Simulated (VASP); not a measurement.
Input of a VASP 6.6.1 run:

Contents of POSCAR:

```
CuCl
1.0
    3.9100000000      0.0000000000      0.0000000000
   -1.9550000000      3.3861593288      0.0000000000
    0.0000000000      0.0000000000      6.4200000000
Cu Cl
2 2
Direct
    0.6666666667      0.3333333333      0.5000000000
    0.3333333333      0.6666666667      0.0000000000
    0.6666666667      0.3333333333      0.8850000000
    0.3333333333      0.6666666667      0.3850000000
```

INCAR.step1

```
SYSTEM = CuCl
PREC = Accurate
ENCUT = 520
EDIFF = 1E-6
ISMEAR = 0
SIGMA = 0.02
LREAL = .False.
LASPH = .True.
NELM = 80
ALGO = Normal
ISIF = 2
LWAVE = .True.
LCHARG = .True.
GGA = PE
```

File INCAR.step2:

```
SYSTEM = CuCl
PREC = Accurate
ENCUT = 520
EDIFF = 1E-6
ISMEAR = 0
SIGMA = 0.02
LREAL = .False.
LASPH = .True.
NELM = 80
ALGO = Normal
ISIF = 2
LWAVE = .False.
LCHARG = .False.
GGA = PE
ISTART = 1
ICHARG = 11
ISYM = -1
NUM_WANN = 18
LSCDM = .True.
```

The input KPOINTS:

```
regular mesh
0
Gamma
  4 4 2
  0 0 0
```

Contents of KPOINTS_OPT:

```
path GMKGALHA,LM,KH
12
line-mode
reciprocal
 0.0000000000  0.0000000000  0.0000000000  G
 0.5000000000  0.0000000000  0.0000000000  M

 0.5000000000  0.0000000000  0.0000000000  M
 0.3333333333  0.3333333333  0.0000000000  K

 0.3333333333  0.3333333333  0.0000000000  K
 0.0000000000  0.0000000000  0.0000000000  G

 0.0000000000  0.0000000000  0.0000000000  G
 0.0000000000  0.0000000000  0.5000000000  A

 0.0000000000  0.0000000000  0.5000000000  A
 0.5000000000  0.0000000000  0.5000000000  L

 0.5000000000  0.0000000000  0.5000000000  L
 0.3333333333  0.3333333333  0.5000000000  H

 0.3333333333  0.3333333333  0.5000000000  H
 0.0000000000  0.0000000000  0.5000000000  A

 0.5000000000  0.0000000000  0.5000000000  L
 0.5000000000  0.0000000000  0.0000000000  M

 0.3333333333  0.3333333333  0.0000000000  K
 0.3333333333  0.3333333333  0.5000000000  H
```

File KPOINTS_WAN:

```
path GMKGALHA,LM,KH
12
line-mode
reciprocal
 0.0000000000  0.0000000000  0.0000000000  G
 0.5000000000  0.0000000000  0.0000000000  M

 0.5000000000  0.0000000000  0.0000000000  M
 0.3333333333  0.3333333333  0.0000000000  K

 0.3333333333  0.3333333333  0.0000000000  K
 0.0000000000  0.0000000000  0.0000000000  G

 0.0000000000  0.0000000000  0.0000000000  G
 0.0000000000  0.0000000000  0.5000000000  A

 0.0000000000  0.0000000000  0.5000000000  A
 0.5000000000  0.0000000000  0.5000000000  L

 0.5000000000  0.0000000000  0.5000000000  L
 0.3333333333  0.3333333333  0.5000000000  H

 0.3333333333  0.3333333333  0.5000000000  H
 0.0000000000  0.0000000000  0.5000000000  A

 0.5000000000  0.0000000000  0.5000000000  L
 0.5000000000  0.0000000000  0.0000000000  M

 0.3333333333  0.3333333333  0.0000000000  K
 0.3333333333  0.3333333333  0.5000000000  H
```

Potentials or basis: VASP PAW PBE potentials, release 64 (Cu, Cl).

Run with:

```console
$ cat potpaw_PBE.64/Cu/POTCAR potpaw_PBE.64/Cl/POTCAR > POTCAR
$ cp INCAR.step1 INCAR
$ mpirun -np 1 vasp_std > vasp.out
$ cp INCAR.step2 INCAR
$ mpirun -np 1 vasp_std > vasp.out
```

Task: Estimate the RMS miss of the Wannier bands.

Result: 0.042 eV.

Task: Predict the band gap along the path.

Result: 0.44 eV, direct.

Levels at the corners of the path, in eV from the valence-band top:
| point | band 15 | band 16 | band 17 | band 18 | band 19 | band 20 | band 21 | band 22 |
| --- | --- | --- | --- | --- | --- | --- | --- | --- |
| Γ | -0.42 | -0.22 | 0.00 | 0.00 | 0.44 | 2.53 | 6.52 | 6.67 |
| M | -0.98 | -0.98 | -0.56 | -0.56 | 3.19 | 3.89 | 4.76 | 5.52 |
| M | -0.98 | -0.98 | -0.56 | -0.56 | 3.19 | 3.89 | 4.76 | 5.52 |
| K | -0.96 | -0.95 | -0.76 | -0.76 | 4.42 | 4.42 | 4.73 | 6.43 |
| K | -0.96 | -0.95 | -0.76 | -0.76 | 4.42 | 4.42 | 4.73 | 6.44 |
| Γ | -0.42 | -0.22 | 0.00 | 0.00 | 0.44 | 2.53 | 6.52 | 6.67 |
| Γ | -0.42 | -0.22 | 0.00 | 0.00 | 0.44 | 2.53 | 6.50 | 6.67 |
| A | -0.22 | -0.22 | -0.22 | -0.22 | 2.02 | 2.02 | 5.72 | 5.72 |
| A | -0.22 | -0.22 | -0.22 | -0.22 | 2.02 | 2.02 | 5.72 | 5.72 |
| L | -0.78 | -0.78 | -0.76 | -0.76 | 3.27 | 3.27 | 5.15 | 5.15 |
| L | -0.78 | -0.78 | -0.76 | -0.76 | 3.27 | 3.27 | 5.15 | 5.15 |
| H | -1.04 | -1.04 | -0.74 | -0.74 | 4.19 | 4.19 | 5.72 | 5.73 |
| H | -1.04 | -1.04 | -0.74 | -0.74 | 4.19 | 4.19 | 5.72 | 5.73 |
| A | -0.22 | -0.22 | -0.22 | -0.22 | 2.02 | 2.02 | 5.72 | 5.72 |
| L | -0.78 | -0.78 | -0.76 | -0.76 | 3.27 | 3.27 | 5.15 | 5.15 |
| M | -0.98 | -0.98 | -0.56 | -0.56 | 3.19 | 3.89 | 4.76 | 5.52 |
| K | -0.96 | -0.95 | -0.76 | -0.76 | 4.42 | 4.42 | 4.73 | 6.43 |
| H | -1.04 | -1.04 | -0.74 | -0.74 | 4.19 | 4.19 | 5.72 | 5.73 |

Caveat: the k mesh is coarse (spacing up to 0.49 Å⁻¹), so the values aren't converged. Expect the measured gap to be larger: semilocal functionals such as PBE lack the derivative discontinuity.

Time and hardware: the VASP run behind this (4 atoms in its input) needed 69 s on one MPI rank of Intel Xeon 6975P-C (Granite Rapids). The host was shared with other jobs.
